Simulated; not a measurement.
# TaP (I4_1md): band structure with r2SCAN

Aim: the band structure of TaP with r2SCAN.

Program: an electronic-structure code. These are calculated values, not measurements. Logs are shortened: lines on timing, memory, paths and dates and some standing lists are left out, and cuts for length are marked.

**1. The crystal as given**

The structure is tetragonal, space group I4_1md (No. 109). The conventional cell has a = 3.325 Å, b = 3.325 Å, c = 11.401 Å, α = 90.00°, β = 90.00°, γ = 90.00°. Ta (site symmetry 2mm) is surrounded by 6 P at 2.53 to 2.54 Å. Around P (site symmetry 2mm) lie 6 Ta at 2.53 to 2.54 Å.

The cell is a database's computed one.

**2. Band structure, r2SCAN, spin-orbit coupling, no magnetisation**

File input.yaml:

```yaml
crystal:
  lattice:
    - [-1.6624996, 1.6624996, 5.70069652]
    - [1.6624996, -1.6624996, 5.70069652]
    - [1.6624996, 1.6624996, -5.70069652]
  atoms:
    - { symbol: Ta, position: [0.74958442, 0.74958442, 0.0] }
    - { symbol: Ta, position: [0.49958442, 0.99958442, 0.5] }
    - { symbol: P, position: [0.16641757, 0.16641757, 0.0] }
    - { symbol: P, position: [0.91641757, 0.41641757, 0.5] }
hamiltonian:
  xc: r2scan
  pseudopotentials: { kind: paw_fr }
magnetization:
  noncollinear: true
  spin_orbit: true
kpoints:
  mp_grid: { grid: [8, 8, 8] }
  band_path:
    path:
      - [[0.0, 0.0, 0.0], [-0.5, 0.5, 0.0], [-0.5, 0.5, -0.0425243085], [-0.2712621542, 0.2712621542, -0.2712621542], [0.0, 0.0, 0.0], [0.5, 0.5, -0.5], [0.2712621542, 0.7287378458, -0.7287378458], [0.0, 0.5, -0.5], [-0.25, 0.75, -0.25], [0.0425243085, 0.9574756915, -0.5], [0.5, 0.5, -0.5]]
      - [[-0.5, 0.5, 0.0], [-0.25, 0.75, -0.25]]
    npoints: 14
scf:
  occupations: { method: fermi_dirac, width: 0.05 }
  n_extra_bands: 10
output:
  forces: true
  stress: true
  eigenvalues: true
  fatbands: true
```

Potentials or basis: built-in PAW.

The run is started by

```
> dft run input.yaml --threads 2 --pin off --max-ram 5632MiB --backend cpu --events-out ev --progress --plain --runs-dir out
```

Log:

```text
Warning: RAYON_NUM_THREADS=2 ignored (pool sized by the plan → 2); use --threads N
basis.fft_grid_basis auto: the FFT boxes are laid along the combinations [[1, 0, 1], [0, 1, 1], [0, 0, 1]] of the cell's own vectors, 3.325, 3.325 and 6.167 Å long. The dense box has 25×25×45 points. Along the cell's own vectors, as sized, it would have 45×45×45, 3.24 times as many. Of the 8 symmetry operations that the crystal satisfies within crystal.symmetry.tolerance (time reversal apart; of a slab, those that keep its plane) the dense box along the cell's own vectors carries 8, and the one as laid loses 6 of those. basis.fft_grid_basis: typed keeps the cell's own vectors: state it where this run's energies or levels are differenced outside the engine with another run's, or held beside a run that keeps those vectors.
scf.n_extra_bands = 10 over 36 filled bands (N_el = 36.0): the run solves 46 bands
Engine: dft, aarch64-unknown-linux-gnu
Pseudopotentials: kind: paw_fr
Pseudopotential: Ta, paw_fr, valence charge 13, recommended cutoff 500 eV (meta_gga), Ta.paw#standard-fr
Pseudopotential: P, paw_fr, valence charge 5, recommended cutoff 500 eV (meta_gga), P.paw#standard-fr
Functional definition: r2SCAN
  parameter k0 = 0.174
  parameter k1 = 0.065
  parameter a1 = 4.9479
  exchange = r2scan_x(k0 = k0, k1 = k1, a1 = a1)
  correlation = r2scan_c
non-collinear run that drives no moment, with spin-orbit: no starting moment large enough to seed its density (crystal.atoms[].spin), no starting occupations that ask for one, no magnetisation constraint and no magnetic field, so the semilocal B_xc is pinned to zero
Crystal: 4 atoms, lattice volume = 63.025 Å³
Basis set: ecut = 500 eV, 1593 PW (Γ), FFT grids on a1+a3, a2+a3, a3, exchange–correlation on 100×100×180 points (64 copies of the dense FFT grid, shifted against one another)
Bands: 46, of which v1, the nominal top of the filled ones, is band 36 counted from 1 (35 counted from 0)
Symmetry: 8 space group operations + 8 with time reversal
Magnetic group: BNS 109.240 (UNI 900), of the structure as read, at distance tolerance 4.0e-5 Å
k-points: 59 of 512 (time reversal used)
Projection manifold: j_resolved (fully-relativistic pseudo-atomic orbitals)
Non-local potential: Ta, projectors of the file, l = 0: 3, l = 1: 4, l = 2: 4, l = 3: 2
Non-local potential: P, projectors of the file, l = 0: 2, l = 1: 4, l = 2: 4
PAW form: soft (Blöchl's): semilocal exchange-correlation on the pseudo side does not see the compensation charge
PAW frozen core: Ta, regenerated for the run's functional (the file was generated under x = pbe(κ = 0.804, μ = 0.2195149727645171), c = pbe(β = 0.06672455060314922))
PAW frozen core: P, regenerated for the run's functional (the file was generated under x = pbe(κ = 0.804, μ = 0.2195149727645171), c = pbe(β = 0.06672455060314922))
PAW one-centre angular grid: Ta, 590 points (default); XC on 160 Gauss nodes
PAW one-centre angular grid: P, 302 points (default); XC on 160 Gauss nodes
Initial density: superposition of atomic densities (chi_scale 0.1, normalization cell, long waves kept (reshape's long-wave potential 0.00 eV rms))
[... 16 lines left out ...]
SCF converged after 8 iterations
Magnetization: |M| = 0.0000 μB,  M = (+0.0000, +0.0000, +0.0000) μB
Absolute magnetization: 0.0000 μB (∫|m|)
  site 0: m = (+0.0000, +0.0000, +0.0000) μB, |m| = 0.0000 μB  (R = 1.04 Å)
  site 1: m = (+0.0000, +0.0000, +0.0000) μB, |m| = 0.0000 μB  (R = 1.04 Å)
  site 2: m = (+0.0000, +0.0000, +0.0000) μB, |m| = 0.0000 μB  (R = 1.04 Å)
  site 3: m = (+0.0000, +0.0000, +0.0000) μB, |m| = 0.0000 μB  (R = 1.04 Å)
Free energy (F): -21362.788873 eV
Harris-Foulkes:  -21362.788873 eV  (|F-HF|=2.26e-9)
Internal energy: -21362.784289 eV  (E = F + TS)
E sigma→0 (E₀):  -21362.786581 eV
Entropy (-TS):   -0.004584 eV (-1.146 meV/atom)
Fermi energy:    16.049371 eV
--- Per-component energies (eV) ---
  E_band       = -244.718078
  E_kinetic    = 881.765187
  E_local      = -1407.864087  (includes V_loc(G=0)·N_el)
  E_nonlocal   = 89.001219
  E_hartree    = 500.485282
  E_xc         = -529.589432
  E_vxc        = -580.029546  (∫ρ·V_xc dr)
  E_paw        = -17943.664149  (= ΣΔE_a)
  E_vpaw       = -256.796499  (= ΣTr[D̂ρ^β])
  E_aug_tail   = 0.000167  (compensation charges beyond the density's cutoff)
  E_vtau       = 28.233717  (kinetic-family band-sum trace: ∫τ·v_τ [+ j·A + Jᵃ·Aᵃ] dr)
  E_ewald      = -2951.171955
  E_core_change = -1.746522  (= ΣΔE_core)
  E_smearing   = -0.004584  (= −TS)
  E_closure    = 0.000000  (closes the sum)
  Σ components = -21362.788873   (vs F -21362.788873, Δ=0.00e0)
--- Forces (eV/Å), atoms counted from 1 ---
  atom   1  Ta    -0.00000000     0.00000000     0.00208240
  atom   2  Ta     0.00000000    -0.00000000     0.00208240
  atom   3  P     -0.00000000     0.00000000    -0.00208411
  atom   4  P      0.00000000    -0.00000000    -0.00208411
  max |Σ_I F_I| component: 3.42e-6 eV/Å
--- Stress (GPa, compression-positive) ---
       -0.607795       0.000000      -0.000000
        0.000000      -0.607795       0.000000
       -0.000000      -0.000000      -0.165506
  P = ⅓ Tr σ = -0.4604 GPa (-4.604 kbar)
--- Band table (eV; the first three rows and the last of 59) ---
  k-point 0: bands = ["-53.7787", "-53.7787", "-53.7610", "-53.7610", "-26.0303", "-26.0303", "-25.9585", "-25.9585", "-17.5319", "-17.5319", "-17.3340", "-17.3340", "-17.2895", "-17.2895", "-17.2016", "-17.2016", "1.5833", "1.5833", "4.4897", "4.4897", "8.5892", "8.5892", "12.4444", "12.4444", "13.2450", "13.2450", "13.2867", "13.2867", "13.3986", "13.3986", "13.9242", "13.9242", "14.1912", "14.1912", "14.2815", "14.2815", "17.1325", "17.1325", "18.1108", "18.1108", "18.7627", "18.7627", "19.3373", "19.3373", "19.4657", "19.4657"]
  k-point 1: bands = ["-53.7756", "-53.7756", "-53.7593", "-53.7593", "-26.0388", "-26.0348", "-25.9720", "-25.9714", "-17.5433", "-17.5142", "-17.3868", "-17.3591", "-17.3368", "-17.3209", "-17.2330", "-17.2070", "2.0574", "2.0649", "4.5968", "4.7410", "8.8193", "8.9119", "11.6911", "11.7193", "12.5902", "12.6446", "12.7397", "12.7764", "12.8034", "12.8341", "13.7391", "13.8575", "14.5848", "14.6543", "14.8089", "14.9554", "16.3870", "16.5786", "16.9003", "17.1102", "18.5859", "18.7136", "19.2009", "19.2485", "19.9687", "19.9894"]
  k-point 2: bands = ["-53.7680", "-53.7680", "-53.7556", "-53.7556", "-26.0543", "-26.0485", "-26.0046", "-26.0028", "-17.5612", "-17.4890", "-17.4851", "-17.4416", "-17.4355", "-17.3805", "-17.2844", "-17.2475", "3.2386", "3.2706", "4.8591", "5.0026", "9.7334", "9.8552", "10.1982", "10.2043", "11.0285", "11.0718", "11.9704", "11.9870", "12.0124", "12.0975", "13.6000", "13.6790", "14.9575", "15.0531", "15.1646", "15.4583", "16.1013", "16.3127", "17.0885", "17.3497", "18.1858", "18.2696", "19.9730", "20.0161", "20.6572", "20.6605"]
  k-point 58: bands = ["-53.7698", "-53.7698", "-53.7698", "-53.7698", "-25.9942", "-25.9942", "-25.9942", "-25.9942", "-17.4008", "-17.4008", "-17.4008", "-17.4008", "-17.2808", "-17.2808", "-17.2808", "-17.2808", "2.7320", "2.7320", "2.7320", "2.7320", "11.1297", "11.1297", "11.1297", "11.1297", "12.8048", "12.8048", "12.8048", "12.8048", "12.8736", "12.8736", "12.8736", "12.8736", "14.9263", "14.9263", "14.9263", "14.9263", "17.5732", "17.5732", "17.5732", "17.5732", "18.9530", "18.9530", "18.9530", "18.9530", "19.9663", "19.9663"]
```

bands.tsv:

```text
[... 131 lines left out ...]
```

Run time: 2.7 min. Hardware: 2 threads of Arm Neoverse V1, shared host; peak memory 0.87 GiB.

Results:

- Free energy: -21362.7889 eV
- Pressure: -0.5 GPa
- Band gap on the k mesh: none (metal or under the smearing width)

Forces in eV/Å, atoms in the order of the input:
```
Ta   0.000  0.000  0.002
Ta   0.000  0.000  0.002
P    0.000  0.000 -0.002
P    0.000  0.000 -0.002
```

Stress tensor (GPa, compression positive):
```
-0.61  0.00  0.00
 0.00 -0.61  0.00
 0.00  0.00 -0.17
```

Levels at the corners of the path, in eV from the Fermi level:
| point | band 34 | band 35 | band 36 | band 37 | band 38 | band 39 |
| --- | --- | --- | --- | --- | --- | --- |
| Γ | -1.86 | -1.77 | -1.77 | 1.08 | 1.08 | 2.06 |
| X | -1.24 | -1.13 | -1.13 | 3.46 | 3.46 | 3.62 |
| Y | -1.26 | -1.15 | -1.15 | 3.22 | 3.22 | 3.43 |
| S | -1.98 | -0.32 | -0.07 | 0.01 | 0.10 | 1.96 |
| Γ | -1.86 | -1.77 | -1.77 | 1.08 | 1.08 | 2.06 |
| Z | -1.12 | -1.12 | -1.12 | 1.52 | 1.52 | 1.52 |
| S1 | -1.98 | -0.32 | -0.07 | 0.01 | 0.10 | 1.96 |
| N | -1.88 | -0.38 | -0.38 | 0.16 | 0.16 | 1.55 |
| P | -1.27 | -1.16 | -1.04 | 3.41 | 3.57 | 3.57 |
| Y1 | -1.26 | -1.15 | -1.15 | 3.22 | 3.22 | 3.43 |
| Z | -1.12 | -1.12 | -1.12 | 1.52 | 1.52 | 1.52 |
| X | -1.24 | -1.13 | -1.13 | 3.46 | 3.46 | 3.62 |
| P | -1.27 | -1.16 | -1.04 | 3.41 | 3.57 | 3.57 |

Caveat: the PAW data sets come from PBE, with cores solved anew for the run's functional, which leaves a small shift of forces and pressure.
